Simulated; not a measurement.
# BW (Cmcm): further runs, part 2 of 2

Earlier steps stand in the parts before.

### 5 Relaxation of cell and atoms, PBEsol+D4

input.yaml

```yaml
crystal:
  lattice:
    - [1.58090606, -4.24111568, 0.0]
    - [1.58090606, 4.24111568, 0.0]
    - [0.0, 0.0, 3.0951265]
  atoms:
    - { symbol: W, position: [0.14461477, 0.85538523, 0.25] }
    - { symbol: W, position: [0.85538523, 0.14461477, 0.75] }
    - { symbol: B, position: [0.43897816, 0.56102184, 0.25] }
    - { symbol: B, position: [0.56102184, 0.43897816, 0.75] }
hamiltonian:
  xc: pbesol
  pseudopotentials: { kind: paw }
  dispersion: d4
kpoints:
  mp_grid: { grid: [9, 9, 9] }
scf:
  occupations: { method: fermi_dirac, width: 0.05 }
output:
  forces: true
  stress: true
  eigenvalues: true
relax:
  f_tol: 0.01
  max_steps: 40
  cell: { stress_tol: 0.05 }
```

Potentials or basis: built-in PAW.

The run is started by

```bash
$ dft run input.yaml --threads 2 --pin off --max-ram 5632MiB --backend cpu --events-out ev --progress --plain --runs-dir out
```

What it wrote:

```text
Warning: RAYON_NUM_THREADS=2 ignored (pool sized by the plan → 2); use --threads N
Engine: dft, aarch64-unknown-linux-gnu
Pseudopotentials: kind: paw
Pseudopotential: W, paw, valence charge 14, recommended cutoff 420 eV (normal), W.paw
Pseudopotential: B, paw, valence charge 3, recommended cutoff 420 eV (normal), B.paw
Functional definition: PBEsol
  exchange = pbesol_x
  correlation = pbesol_c
Crystal: 4 atoms, lattice volume = 41.504 Å³
Basis set: ecut = 420 eV, 813 PW (Γ), exchange–correlation on 64×64×48 points (8 copies of the dense FFT grid, shifted against one another)
Bands: 21, of which v1, the nominal top of the filled ones, is band 17 counted from 1 (16 counted from 0)
Symmetry: 8 space group operations
Space group: Cmcm (ITA 63), of the structure as read, at distance tolerance 3.5e-5 Å
k-points: 125 of 729
Non-local potential: W, projectors of the file, l = 0: 3, l = 1: 2, l = 2: 2, l = 3: 1
Non-local potential: B, projectors of the file, l = 0: 2, l = 1: 2, l = 2: 1
PAW form: soft (Blöchl's): semilocal exchange-correlation on the pseudo side does not see the compensation charge
PAW frozen core: W, regenerated for the run's functional, and the local potential with it (the file was generated under x = pbe(κ = 0.804, μ = 0.2195149727645171), c = pbe(β = 0.06672455060314922))
PAW frozen core: B, regenerated for the run's functional, and the local potential with it (the file was generated under x = pbe(κ = 0.804, μ = 0.2195149727645171), c = pbe(β = 0.06672455060314922))
[... 89 lines left out ...]
  E_smearing   = -0.011388  (= −TS)
  E_closure    = -0.000000  (closes the sum)
  Σ components = -20821.418366   (vs F -20821.418366, Δ=0.00e0)
--- Forces (eV/Å), atoms counted from 1 ---
  atom   1  W      0.00000000     0.00028458    -0.00000000
  atom   2  W      0.00000000    -0.00028458     0.00000000
  atom   3  B      0.00000000    -0.00456443     0.00000000
  atom   4  B      0.00000000     0.00456443    -0.00000000
  max |Σ_I F_I| component: 0.00e0 eV/Å
--- Stress (GPa, compression-positive) ---
       -0.003834       0.000000       0.000000
        0.000000      -0.049344      -0.000000
        0.000000      -0.000000      -0.022915
  P = ⅓ Tr σ = -0.0254 GPa (-0.254 kbar)
--- Band table (eV; the first three rows and the last of 125) ---
  k-point 0: bands = ["-52.3198", "-52.2013", "-17.0694", "-16.6491", "-16.6484", "-16.4007", "-16.2122", "-16.1952", "7.8319", "13.0067", "16.4927", "17.0682", "17.4212", "17.5692", "19.2928", "20.8564", "21.4520", "22.1774", "23.4035", "23.4125", "24.4602"]
  k-point 1: bands = ["-52.3146", "-52.2032", "-17.0421", "-16.6792", "-16.6368", "-16.4038", "-16.2655", "-16.2150", "8.0492", "13.2120", "16.0418", "17.2409", "17.2638", "17.7208", "19.0479", "20.2533", "21.4302", "22.4330", "23.2997", "23.4912", "24.3820"]
  k-point 2: bands = ["-52.3002", "-52.2093", "-16.9659", "-16.7499", "-16.6046", "-16.4143", "-16.4009", "-16.2751", "8.6667", "13.7246", "14.9973", "16.9382", "17.6605", "18.0284", "18.3858", "19.0357", "21.6556", "23.0760", "23.4729", "23.7476", "24.4562"]
  k-point 124: bands = ["-52.2515", "-52.2422", "-17.1090", "-17.0845", "-16.5247", "-16.4558", "-16.2697", "-16.2465", "11.0132", "11.9200", "15.6640", "16.6460", "18.0125", "18.2061", "18.3606", "19.0891", "20.6571", "21.6656", "21.9797", "22.7159", "24.4284"]
--- Relaxed structure (5 steps of the walk, 4 accepted, 1 SCFs on fresh bases) ---
  F+E_penalty+E_count = -20821.41836569 eV   max|allowed force component| = 4.564e-3 eV/Å   (the final SCF, on the basis selected at the relaxed cell)
  cell:  # Å, volume = 40.5212 Å³
    - [1.5678688828890637, -4.2069343132354104, 0.0]
    - [1.5678688828890637, 4.2069343132354104, 0.0]
    - [0.0, 0.0, 3.0716883591025295]
  atoms:
    - { symbol: W, position: [0.14477830516595058, 0.8552216948340494, 0.24999999999999997] }
    - { symbol: W, position: [0.8552216948340494, 0.14477830516595058, 0.75] }
    - { symbol: B, position: [0.4383975423264459, 0.5616024576735541, 0.24999999999999997] }
    - { symbol: B, position: [0.5616024576735541, 0.4383975423264459, 0.75] }
```

Run time: 24 s. Hardware: 2 threads of Arm Neoverse V1, shared host; peak memory 0.4 GiB.

What came out:

| Quantity | Value |
| --- | --- |
| Free energy | -20821.4184 eV |
| Relaxed volume | 10.13 Å³/atom |
| Relaxed cell | a = 4.490 Å, b = 4.490 Å, c = 3.072 Å, α = 90.00°, β = 90.00°, γ = 139.12° |
| Space group after relaxing (to 0.05 Å) | Cmcm (No. 63) |
| Energy gained by relaxing | 6.7 meV/atom |
| Ionic steps | 5 |
| Pressure after relaxing | 0.0 GPa |
| Largest force after relaxing | 0.005 eV/Å |
| Band gap on the k mesh | none (metal or under the smearing width) |

Forces in eV/Å, atoms in the order of the input:
```
W    0.000  0.000  0.000
W    0.000  0.000  0.000
B    0.000 -0.005  0.000
B    0.000  0.005  0.000
```

Step by step:
```tsv
step	energy change (eV)	largest force (eV/Å)	volume (Å³)
1	0.0000	0.0477	41.50
2	-0.0274	0.0169	40.57
3	-0.0276	0.0132	40.52
4	-0.0277	0.0049	40.52
5	-0.0268	0.0046	40.52
```

Final structure:
```cif
data_structure
_symmetry_space_group_name_H-M 'P 1'
_symmetry_Int_Tables_number 1
_cell_length_a 4.4896
_cell_length_b 4.4896
_cell_length_c 3.0717
_cell_angle_alpha 90.000
_cell_angle_beta 90.000
_cell_angle_gamma 139.120
_cell_volume 40.52
loop_
_atom_site_label
_atom_site_type_symbol
_atom_site_fract_x
_atom_site_fract_y
_atom_site_fract_z
_atom_site_occupancy
W1 W 0.14478 0.85522 0.25000 1
W2 W 0.85522 0.14478 0.75000 1
B1 B 0.43840 0.56160 0.25000 1
B2 B 0.56160 0.43840 0.75000 1
```

Levels at points of the mesh, in eV from the Fermi level:
| k point | band 13 | band 14 | band 15 | band 16 | band 17 | band 18 | band 19 | band 20 | band 21 |
| --- | --- | --- | --- | --- | --- | --- | --- | --- | --- |
| (0.00, 0.00, 0.00) | -4.80 | -4.65 | -2.93 | -1.36 | -0.77 | -0.04 | 1.18 | 1.19 | 2.24 |

Caveat: the plane-wave basis is chosen anew once the cell has moved, so the energies of steps on either side of that aren't comparable; pairwise dispersion overbinds metals, which lowers pressure and volume; the PAW data sets come from PBE, with cores solved anew for the run's functional, which leaves a small shift of forces and pressure. Spin-orbit coupling is left out, which matters for the levels of W.

### 6 The runs side by side

```tsv
level	gap on the mesh (eV)	pressure (GPa)	relaxed volume (Å³/atom)
PBEsol	none	0.0	10.26
PBEsol+D3(BJ)	none	0.0	10.04
PBEsol+D3(BJ)-ATM	none	0.0	10.09
PBEsol+D4	none	0.0	10.13
```

Alike in all rows: task relaxation of cell and atoms; potentials or basis built-in PAW; no spin polarisation; cell relaxed; k mesh 9 × 9 × 9; cutoff (eV) 420; smearing fermi-dirac 0.05 eV.

Caveats: the plane-wave basis is chosen anew once the cell has moved, so the energies of steps on either side of that aren't comparable; the PAW data sets come from PBE, with cores solved anew for the run's functional, which leaves a small shift of forces and pressure; pairwise dispersion overbinds metals, which lowers pressure and volume (some runs).

Absolute energies hang on the potentials; compare differences alone.
